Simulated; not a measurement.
## AlGaN2: the gap under strain

AlGaN2, P3m1, a = 3.147 Å, c = 5.096 Å. The structure is a Materials Project entry; whether it is the stable form wasn't checked. The program: PBEsol, PAW, 420 eV, Γ-centred 12×12×6 mesh on 4 atoms, Gaussian smearing 0.02 eV; no spin polarisation. Series: equal strain along all axes, cell held, atoms relaxed; x is the strain in per cent. The gap is sought over the whole zone.

| x (%) | gap y (eV) |
| --- | --- |
| -6.0 | ? |
| -4.0 | 3.697 |
| -2.0 | 3.251 |
| 0.0 | 2.816 |
| 2.0 | 2.395 |
| 4.0 | 1.990 |
| 6.0 | 1.602 |

Fit y = E0 + c1 x + c2 x² to the other rows, give the deformation potential for this strain, and predict the missing gap.

Least squares on the rows shown. y = 2.8153 − 0.21336 x + 0.0018304 x². The deformation potential is 100 c1 = -21.34 eV per unit strain of each axis, or a third of that, -7.11 eV, as the usual dE_g/d ln V. At x = -6.0 the fit asked for gives 4.161 eV. The run gave 4.152 eV, so the fit is 0.009 eV too high, 0.35 % of the span of the series, against an rms of 0.001 eV on the fitted rows. The row lies outside the fitted range. With a term in x³ added, a fit to the same known rows predicts 4.153 eV, so most of the miss is curvature that the known rows already hold.

Semilocal functionals give gaps under the measured ones; changes of the gap mostly carry over better.

Cost: 14 of the runs behind this (inputs of 4 atoms) took 6.4 to 28 s of wall time each (median 12 s), on one thread of Arm Neoverse V2. Among them: PBEsol single point, 6.4 s; PBEsol relaxation (6 runs), 20 to 28 s each. Each time covers all that its run computed. The hosts were shared, so the times are rough. The program was a development build.
